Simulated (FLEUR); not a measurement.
## CuPd: single point with PBEsol

Crystal: CuPd.

```
CELL_PARAMETERS angstrom
1.51733 -2.19697 0.00000
1.51733 2.19697 0.00000
0.00000 0.00000 4.18800
ATOMIC_POSITIONS crystal
Pd 0.50000 0.50000 0.50000
Cu 0.00000 0.00000 0.00000
```

The cell comes from a database or a generator and needn't be the stable form of this composition.

```yaml
Program: FLEUR MaX-R8.1 (later development tree)
Task: single point
Functional: PBEsol
Potentials_or_basis: all-electron
Basis: FLAPW
Kmax: 5.13 1/bohr
k_mesh: 11 × 11 × 7
Occupations: fermi-dirac, width 0.05 eV
Spin: no spin polarisation
```

| Property | Result |
| --- | --- |
| Band gap on the k mesh | none (metal or under the smearing width) |
| Valence electrons inside the program's atomic spheres | Pd 15.80; Cu 17.10 (radii Pd 2.15, Cu 1.91 bohr) |

Levels at points of the mesh, in eV from the Fermi level:
```
           k point  band 17  band 18  band 19  band 20  band 21  band 22
(0.00, 0.00, 0.00)    -0.96    -0.65     0.04     1.05     6.75    15.39
```

Core levels (eV from the Fermi level):
```tsv
atom	levels
1 Pd	1s1/2 -24137.9, 2s1/2 -3522.7, 2p1/2 -3268.0, 2p3/2 -3108.7, 3s1/2 -633.9, 3p1/2 -533.4, 3p3/2 -505.6, 3d3/2 -327.5, 3d5/2 -322.0
2 Cu	1s1/2 -8837.9, 2s1/2 -1058.5, 2p1/2 -927.2, 2p3/2 -906.7
```

It took 3.2 min on 1 thread of Intel(R) Xeon(R) Platinum 8488C (Sapphire Rapids), on a shared host, peak memory 0.09 GiB.
